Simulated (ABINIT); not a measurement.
A run of ABINIT 10.8.3 (patched build) is set up as follows.

Contents of run.abi:

```
# Datasets: ground state, then fixed potential
ndtset 2

# Pseudopotentials
pp_dirpath "./"
pseudos "O.upf, Li.upf"

# Structure
acell 3*1.0 Angstrom
rprim
     0.0000000000     2.3268543819     2.3268543819
     2.3268543819     0.0000000000     2.3268543819
     2.3268543819     2.3268543819     0.0000000000
ntypat 2
znucl 8 3
natom 3
typat 1 2 2
xcart
     0.0000000000     0.0000000000     0.0000000000
     2.1985587568     2.1985587568     2.1985587568
     6.5956762705     6.5956762705     6.5956762705

# Plane-wave basis
ecut 48.0

# Exchange and correlation
ixc -116133

# Bands and occupations
occopt 3
tsmear 0.05 eV

# SCF cycle
nstep 100

# Output
iomode 3
prtwf 0
prteig 0
prtebands 0
enunit 1
prtden1 1

# Dataset 1
kptopt1 1
ngkpt1 10 10 10
nshiftk1 1
shiftk1 0.0 0.0 0.0
nband1 10
tolvrs1 1.0e-10

# Dataset 2: bands along G-X-W-K-G-L-U-W-L-K
iscf2 -2
getden2 1
nband2 16
nbdbuf2 4
tolwfr2 1.0e-11
kptopt2 -9
ndivsm2 5
prteig2 1
kptbounds2
     0.0000000000     0.0000000000     0.0000000000
     0.5000000000     0.0000000000     0.5000000000
     0.5000000000     0.2500000000     0.7500000000
     0.3750000000     0.3750000000     0.7500000000
     0.0000000000     0.0000000000     0.0000000000
     0.5000000000     0.5000000000     0.5000000000
     0.6250000000     0.2500000000     0.6250000000
     0.5000000000     0.2500000000     0.7500000000
     0.5000000000     0.5000000000     0.5000000000
     0.3750000000     0.3750000000     0.7500000000
```

Potentials or basis: PseudoDojo NC SR PBEsol v0.4 stringent.

Run with:

```console
$ abinit run.abi > log 2>&1
```

Task: Predict the band gap along the path.

Result: 4.80 eV, indirect (least direct gap 5.01 eV).

Task: What does it give for the pressure?

Result: -3.9 GPa.

Task: Predict the band gap on the k mesh.

Result: 4.80 eV, indirect (least direct gap 5.01 eV).

Levels at the corners of the path, in eV from the valence-band top:
```
point  band 4  band 5  band 6  band 7  band 8  band 9
    Γ    0.00    0.00    0.00    5.01   11.72   11.72
    X   -1.59   -1.36   -1.36    4.80   13.23   13.23
    W   -1.80   -1.47   -1.47    6.97   10.17   13.75
    K   -1.99   -1.50   -1.07    6.36   11.31   13.01
    Γ    0.00    0.00    0.00    5.01   11.72   11.72
    L   -2.75   -0.44   -0.44    8.95    9.52   11.84
    U   -1.99   -1.50   -1.07    6.36   11.31   13.01
    W   -1.80   -1.47   -1.47    6.97   10.17   13.75
    L   -2.75   -0.44   -0.44    8.95    9.52   11.84
    K   -1.99   -1.50   -1.07    6.36   11.31   13.01
```

A hybrid or GW would open this gap; PBEsol tends to underestimate it.

Run time: the PBEsol band structure behind this (3 atoms in its input) took 72 s (wall time) on one thread of Arm Neoverse V1. The host was shared with other jobs, which can slow a run.
